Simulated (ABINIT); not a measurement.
# BeSe (F-43m) in ABINIT: notebook

One crystal, BeSe, is run at these levels: PBE; tasks: band structure, equation of state.

Everything below comes from runs of ABINIT 10.8.3 (patched build). Logs are shortened: lines on timing, memory, paths and dates and some standing lists are left out, and cuts for length are marked. The log counts tension as positive stress, the text compression.

## (1) Starting point

It takes space group F-43m (No. 216, cubic). Conventional cell: a = 5.070 Å, b = 5.070 Å, c = 5.070 Å, α = 90.00°, β = 90.00°, γ = 90.00°. Se (site symmetry -43m) has 4 Be at 2.20 Å as nearest neighbours. Be (site symmetry -43m) has 4 Se at 2.20 Å as nearest neighbours.

## (2) Band structure, PBE

File run.abi:

```
# Datasets: ground state, then fixed potential
ndtset 2

# Pseudopotentials
pp_dirpath "./"
pseudos "Se.GGA_PBE-JTH.xml, Be.GGA_PBE-JTH.xml"

# Structure
acell 6.7747274576 6.7747274576 6.7747274576
rprim
     0.0000000000     0.7071067812     0.7071067812
     0.7071067812     0.0000000000     0.7071067812
     0.7071067812     0.7071067812     0.0000000000
ntypat 2
znucl 34 4
natom 2
typat 1 2
xcart
     7.1856835889     7.1856835889     7.1856835889
     0.0000000000     0.0000000000     0.0000000000

# Plane-wave basis
ecut 517.016339 eV
pawecutdg 38.0
pawxcdev 0

# Exchange and correlation
ixc 11

# Bands and occupations
occopt 3
tsmear 0.05 eV

# SCF cycle
nstep 100

# Output
iomode 3
prtwf 0
prteig 0
prtebands 0
enunit 1
prtden1 1

# Dataset 1
kptopt1 1
ngkpt1 9 9 9
nshiftk1 1
shiftk1 0.0 0.0 0.0
nband1 9
tolvrs1 1.0e-9

# Dataset 2: bands along G-X-W-K-G-L-U-W-L-K
iscf2 -2
getden2 1
nband2 15
nbdbuf2 4
tolwfr2 1.0e-11
kptopt2 -9
ndivsm2 6
prteig2 1
kptbounds2
     0.0000000000     0.0000000000     0.0000000000
     0.5000000000     0.0000000000     0.5000000000
     0.5000000000     0.2500000000     0.7500000000
     0.3750000000     0.3750000000     0.7500000000
     0.0000000000     0.0000000000     0.0000000000
     0.5000000000     0.5000000000     0.5000000000
     0.6250000000     0.2500000000     0.6250000000
     0.5000000000     0.2500000000     0.7500000000
     0.5000000000     0.5000000000     0.5000000000
     0.3750000000     0.3750000000     0.7500000000
```

Potentials or basis: JTH PAW PBE v2.0.

Launch:

```console
> abinit run.abi > log 2>&1
```

run.abo:

```text
.Version 10.8.3 of ABINIT
 DATASET    1 : space group F-4 3 m (#216); Bravais cF (face-center cubic)
================================================================================
 Values of the parameters that define the memory need for DATASET  1.
     intxc =       0    ionmov =       0      iscf =      17    lmnmax =       8
     lnmax =       4     mgfft =      30  mpssoang =       2    mqgrid =    3001
     natom =       2  nloc_mem =       2    nspden =       1   nspinor =       1
    nsppol =       1      nsym =      24    n1xccc =       1    ntypat =       2
    occopt =       3   xclevel =       2
       mpw =         889          nfft =       27000          nkpt =          35
 PAW method is used; the additional fine FFT grid is defined by:
   mgfftf=        40    nfftf =     64000
================================================================================
================================================================================

 DATASET    2 : space group F-4 3 m (#216); Bravais cF (face-center cubic)
================================================================================
 Values of the parameters that define the memory need for DATASET  2.
     intxc =       0    ionmov =       0      iscf =      -2    lmnmax =       8
     lnmax =       4     mgfft =      30  mpssoang =       2    mqgrid =    3001
     natom =       2  nloc_mem =       2    nspden =       1   nspinor =       1
    nsppol =       1      nsym =      24    n1xccc =       1    ntypat =       2
    occopt =       3   xclevel =       2
       mpw =         893          nfft =       27000          nkpt =         103
 PAW method is used; the additional fine FFT grid is defined by:
   mgfftf=        40    nfftf =     64000
================================================================================
================================================================================

--------------------------------------------------------------------------------
------------- Echo of variables that govern the present computation ------------
--------------------------------------------------------------------------------
 -outvars: echo values of preprocessed input variables --------
            acell      6.7747274576E+00  6.7747274576E+00  6.7747274576E+00 Bohr
              amu      7.89600000E+01  9.01218200E+00
             ecut      1.90000000E+01 Hartree
           enunit           1
           getden1          0
           getden2          1
             iscf1         17
             iscf2         -2
                       outvar_i_n : Printing only first  50 k-points.
              ixc          11
           jdtset        1    2
                       outvar_i_n : Printing only first  50 k-points.
           kptopt1          1
           kptopt2         -9
         kptrlatt        9    0    0      0    9    0      0    0    9
          kptrlen1     6.09725471E+01
          kptrlen2     3.00000000E+01
            natom           2
            nband1          9
            nband2         15
           nbdbuf1          0
           nbdbuf2          4
           ndtset           2
           ndivsm1          0
           ndivsm2          6
            ngfft          30      30      30
          ngfftdg          40      40      40
             nkpt1         35
             nkpt2        103
            nstep         100
             nsym          24
           ntypat           2
           occopt           3
        pawecutdg      3.80000000E+01 Hartree
         pawxcdev           0
        prtebands           0
           prteig1          0
           prteig2          1
            prtwf           0
            rprim      0.0000000000E+00  7.0710678120E-01  7.0710678120E-01
                       7.0710678120E-01  0.0000000000E+00  7.0710678120E-01
[... 267 lines left out ...]
--------------------------------------------------------------------------------

================================================================================
 Non-SCF case, kpt    1 (  0.00000  0.00000  0.00000), residuals and eigenvalues=
  4.84E-12  2.12E-12  2.90E-12  3.96E-12  7.93E-12  3.02E-12  5.36E-12  6.44E-12
  9.49E-12  8.61E-13  4.73E-12  2.29E-12  6.27E-12  3.15E-12  9.53E-12
 -3.5983E+00 -4.5403E-01  6.3556E-02  6.3556E-02  6.3556E-02  2.3651E-01
  2.4794E-01  2.4794E-01  2.4794E-01  5.2083E-01  5.3335E-01  5.3335E-01
  6.1088E-01  6.1088E-01  6.1088E-01
 Non-SCF case, kpt    2 (  0.02941  0.00000  0.02941), residuals and eigenvalues=
  5.76E-12  2.65E-12  9.41E-12  3.78E-12  4.15E-12  2.09E-12  5.83E-12  2.00E-12
  7.09E-12  1.65E-12  5.00E-12  6.31E-12  1.20E-12  2.63E-12  7.54E-12
 -3.5983E+00 -4.5357E-01  6.0583E-02  6.1909E-02  6.1909E-02  2.3744E-01
  2.4952E-01  2.5036E-01  2.5036E-01  5.1872E-01  5.2557E-01  5.3406E-01
[... 593 lines left out ...]
  3.5871E-01  3.9761E-01  4.0361E-01  4.7941E-01  5.3923E-01  6.7542E-01
  7.2683E-01  8.1061E-01  8.5850E-01
 Non-SCF case, kpt  102 (  0.38750  0.38750  0.72500), residuals and eigenvalues=
  7.54E-12  3.64E-12  1.90E-12  3.61E-12  8.38E-13  9.63E-12  1.23E-12  1.02E-12
  4.17E-12  3.87E-12  3.34E-12  2.98E-12  6.39E-12  1.33E-08  2.02E-07
 -3.5983E+00 -3.8389E-01 -1.1570E-01 -9.2753E-02 -1.9033E-02  2.0515E-01
  3.3795E-01  4.1628E-01  4.2927E-01  4.7608E-01  5.4108E-01  6.7740E-01
  7.5621E-01  8.2157E-01  8.4540E-01
 Non-SCF case, kpt  103 (  0.37500  0.37500  0.75000), residuals and eigenvalues=
  5.30E-12  2.10E-12  4.20E-12  4.22E-12  4.03E-12  5.57E-12  3.89E-12  2.14E-12
  3.85E-12  8.01E-12  5.32E-12  3.18E-12  6.27E-12  6.82E-08  1.74E-06
 -3.5983E+00 -3.8282E-01 -1.1494E-01 -9.3097E-02 -2.2738E-02  1.9980E-01
  3.1818E-01  4.3045E-01  4.4698E-01  4.8145E-01  5.4997E-01  6.7462E-01
  7.7283E-01  8.1899E-01  8.4636E-01

--- !ResultsGS
iteration_state: {dtset: 2, }
comment   : Summary of ground state results
lattice_vectors:
- [  0.0000000,   4.7904557,   4.7904557, ]
- [  4.7904557,   0.0000000,   4.7904557, ]
- [  4.7904557,   4.7904557,   0.0000000, ]
lattice_lengths: [   6.77473,    6.77473,    6.77473, ]
lattice_angles: [ 60.000,  60.000,  60.000, ] # degrees, (23, 13, 12)
lattice_volume:   2.1986722E+02
convergence: {deltae:  0.000E+00, res2:  0.000E+00, residm:  9.978E-12, diffor:  0.000E+00, }
etotal    :  -2.44049876E+01
entropy   :   0.00000000E+00
fermie    :   1.11323470E-01
cartesian_stress_tensor: null
pressure_GPa: null
xred      :
- [  7.5000E-01,   7.5000E-01,   7.5000E-01, Se]
- [ -1.8390E-11,  -1.8390E-11,  -1.8390E-11, Be]
cartesian_forces: null
force_length_stats: {min: null, max: null, mean: null, }
...

 Integrated electronic density in atomic spheres:
 ------------------------------------------------
 Atom  Sphere_radius  Integrated_density
    1        2.21132          4.10796227
    2        1.60728          2.56985981

================================================================================

 ----iterations are completed or convergence reached----

 Mean square residual over all n,k,spin=   41.306E-13; max=  99.776E-13
 reduced coordinates (array xred) for    2 atoms
       0.749999999982      0.749999999982      0.749999999982
      -0.000000000018     -0.000000000018     -0.000000000018

 cartesian coordinates (angstrom) at end:
    1      3.80249999742590     3.80249999742590     3.80249999742590
    2     -0.00000000009324    -0.00000000009324    -0.00000000009324
 length scales=  6.774727457600  6.774727457600  6.774727457600 bohr
              =  3.585031378209  3.585031378209  3.585031378209 angstroms
 Eigenvalues (   eV  ) for nkpt= 103  k points:
 kpt#   1, nband= 15, wtk=  1.00000, kpt=  0.0000  0.0000  0.0000 (reduced coord)
 -97.91435  -12.35468    1.72944    1.72944    1.72944    6.43581    6.74690    6.74690
   6.74690   14.17242   14.51307   14.51307   16.62280   16.62280   16.62280
 kpt#   2, nband= 15, wtk=  1.00000, kpt=  0.0294  0.0000  0.0294 (reduced coord)
 -97.91427  -12.34239    1.64856    1.68463    1.68463    6.46108    6.78987    6.81254
   6.81254   14.11502   14.30153   14.53249   16.65913   16.65913   16.89946
 kpt#   3, nband= 15, wtk=  1.00000, kpt=  0.0588  0.0000  0.0588 (reduced coord)
 -97.91428  -12.30566    1.42353    1.55762    1.55762    6.45725    6.97863    7.00188
   7.00188   13.51359   14.37830   14.59072   16.76816   16.76816   17.43992
 kpt#   4, nband= 15, wtk=  1.00000, kpt=  0.0882  0.0000  0.0882 (reduced coord)
 -97.91433  -12.24496    1.09372    1.36677    1.36677    6.38130    7.29605    7.29605
   7.30790   12.80365   14.57979   14.68770   16.95013   16.95013   17.97054
 kpt#   5, nband= 15, wtk=  1.00000, kpt=  0.1176  0.0000  0.1176 (reduced coord)
 -97.91433  -12.16107    0.69831    1.13362    1.13362    6.25997    7.67275    7.67275
   7.68756   12.15055   14.82330   14.85061   17.20533   17.20533   18.42376
 kpt#   6, nband= 15, wtk=  1.00000, kpt=  0.1471  0.0000  0.1471 (reduced coord)
 -97.91427  -12.05517    0.26660    0.87737    0.87737    6.10978    8.01600    8.11177
[... 278 lines left out ...]
 -97.91421  -10.63380   -3.70195   -1.48882   -0.09390    6.17857    9.42734    9.68523
  11.05326   13.34374   14.93889   17.70374   18.48729   21.05493   23.46111
 kpt# 100, nband= 15, wtk=  1.00000, kpt=  0.4125  0.4125  0.6750 (reduced coord)
 -97.91421  -10.56242   -3.51435   -1.91162   -0.25055    5.95896   10.05810   10.25443
  10.54540   13.18636   14.75975   18.16544   19.00325   21.59219   23.77240
 kpt# 101, nband= 15, wtk=  1.00000, kpt=  0.4000  0.4000  0.7000 (reduced coord)
 -97.91425  -10.49738   -3.31610   -2.27465   -0.39378    5.75771    9.76110   10.81963
  10.98281   13.04547   14.67309   18.37920   19.77815   22.05774   23.36087
 kpt# 102, nband= 15, wtk=  1.00000, kpt=  0.3875  0.3875  0.7250 (reduced coord)
 -97.91425  -10.44630   -3.14842   -2.52393   -0.51792    5.58243    9.19617   11.32743
  11.68090   12.95487   14.72359   18.43291   20.57765   22.35614   23.00455
 kpt# 103, nband= 15, wtk=  1.00000, kpt=  0.3750  0.3750  0.7500 (reduced coord)
 -97.91425  -10.41705   -3.12759   -2.53331   -0.61875    5.43682    8.65799   11.71325
  12.16297   13.10097   14.96543   18.35742   21.02988   22.28592   23.03068

== END DATASET(S) ==============================================================
================================================================================

 -outvars: echo values of variables after computation  --------
            acell      6.7747274576E+00  6.7747274576E+00  6.7747274576E+00 Bohr
           etotal1    -2.4404987638E+01
            fcart1    -0.0000000000E+00 -0.0000000000E+00 -0.0000000000E+00
                      -0.0000000000E+00 -0.0000000000E+00 -0.0000000000E+00
            rprim      0.0000000000E+00  7.0710678120E-01  7.0710678120E-01
                       7.0710678120E-01  0.0000000000E+00  7.0710678120E-01
                       7.0710678120E-01  7.0710678120E-01  0.0000000000E+00
           strten1    -1.8190827507E-04 -1.8190827507E-04 -1.8190827507E-04
                       0.0000000000E+00  0.0000000000E+00  0.0000000000E+00
           xangst      3.8024999974E+00  3.8024999974E+00  3.8024999974E+00
                      -9.3238133403E-11 -9.3238344484E-11 -9.3238133403E-11
             xred      7.4999999998E-01  7.4999999998E-01  7.4999999998E-01
                      -1.8390206025E-11 -1.8390122758E-11 -1.8390206025E-11
 Calculation completed.
```

Run time: 32 s. Hardware: 1 thread of Arm Neoverse V1, shared host; peak memory 0.12 GiB.

What came out:

- Free energy: -664.0935 eV
- Pressure: 5.4 GPa
- Band gap on the k mesh: 2.61 eV, indirect (least direct gap 4.71 eV)
- Band gap along the path: 2.52 eV, indirect (least direct gap 4.71 eV)
- Valence electrons inside the program's atomic spheres: Se 4.11; Be 2.57

Levels at the corners of the path, in eV from the valence-band top:
| point | band 2 | band 3 | band 4 | band 5 | band 6 | band 7 | band 8 | band 9 | band 10 |
| --- | --- | --- | --- | --- | --- | --- | --- | --- | --- |
| Γ | -14.08 | 0.00 | 0.00 | 0.00 | 4.71 | 5.02 | 5.02 | 5.02 | 12.44 |
| X | -12.13 | -5.30 | -2.81 | -2.81 | 2.52 | 4.17 | 12.14 | 12.14 | 15.22 |
| W | -12.09 | -4.59 | -4.04 | -3.51 | 6.20 | 7.33 | 7.41 | 8.31 | 13.85 |
| K | -12.15 | -4.86 | -4.26 | -2.35 | 3.71 | 6.93 | 9.98 | 10.43 | 11.37 |
| Γ | -14.08 | 0.00 | 0.00 | 0.00 | 4.71 | 5.02 | 5.02 | 5.02 | 12.44 |
| L | -12.63 | -5.99 | -1.14 | -1.14 | 4.50 | 5.99 | 5.99 | 10.20 | 13.94 |
| U | -12.15 | -4.86 | -4.26 | -2.35 | 3.71 | 6.93 | 9.98 | 10.43 | 11.37 |
| W | -12.09 | -4.59 | -4.04 | -3.51 | 6.20 | 7.33 | 7.41 | 8.31 | 13.85 |
| L | -12.63 | -5.99 | -1.14 | -1.14 | 4.50 | 5.99 | 5.99 | 10.20 | 13.94 |
| K | -12.15 | -4.86 | -4.26 | -2.35 | 3.71 | 6.93 | 9.98 | 10.43 | 11.37 |

Caveat: the mesh misses the band edges, which the band path finds closer together. As with any semilocal functional, this PBE gap is likely too small.

[end of part 1 of 2]
